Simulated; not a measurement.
Input and command of a plane-wave DFT calculation:

```yaml
crystal:
  lattice:
    - [4.6554375016, 0.0, 0.0]
    - [-2.3277187508, 4.0317271421, 0.0]
    - [0.0, 0.0, 10.42318864]
  atoms:
    - { symbol: Hg, position: [0.31614153, 0.31614153, 0.0] }
    - { symbol: Hg, position: [0.0, 0.68385847, 0.6666666667] }
    - { symbol: Hg, position: [0.68385847, 0.0, 0.3333333333] }
    - { symbol: Te, position: [0.48557095, 0.48557095, 0.5] }
    - { symbol: Te, position: [0.0, 0.51442905, 0.1666666667] }
    - { symbol: Te, position: [0.51442905, 0.0, 0.8333333333] }
basis:
  ecutwfc: 420
kpoints:
  mp_grid: { grid: [3, 3, 2] }
hamiltonian:
  xc: pbesol
scf:
  occupations: { method: gaussian, width: 0.02 }
output:
  forces: true
  stress: true
  eigenvalues: true
relax:
  adjacent_minimum: "off"
  f_tol: 0.01
  max_steps: 60
  cell: { stress_tol: 0.05 }
```

```bash
dft run input.yaml --threads 1 --pin off --max-ram 2560MiB --backend cpu --events-out ev --progress --plain --runs-dir out
```

Processor: Intel(R) Xeon(R) 6975P-C (Granite Rapids), 1 thread, on a host shared with other jobs.

Q: How long does it run, and how much memory does it take?

A: About 20 s on 1 thread of Intel(R) Xeon(R) 6975P-C (Granite Rapids) (shared host), peak memory 0.5 GiB. It solves 65 bands at 6 k points (the mesh reduced by symmetry) with about 3579 plane waves (on the last cell), in 38 SCF iterations over 7 ionic steps.
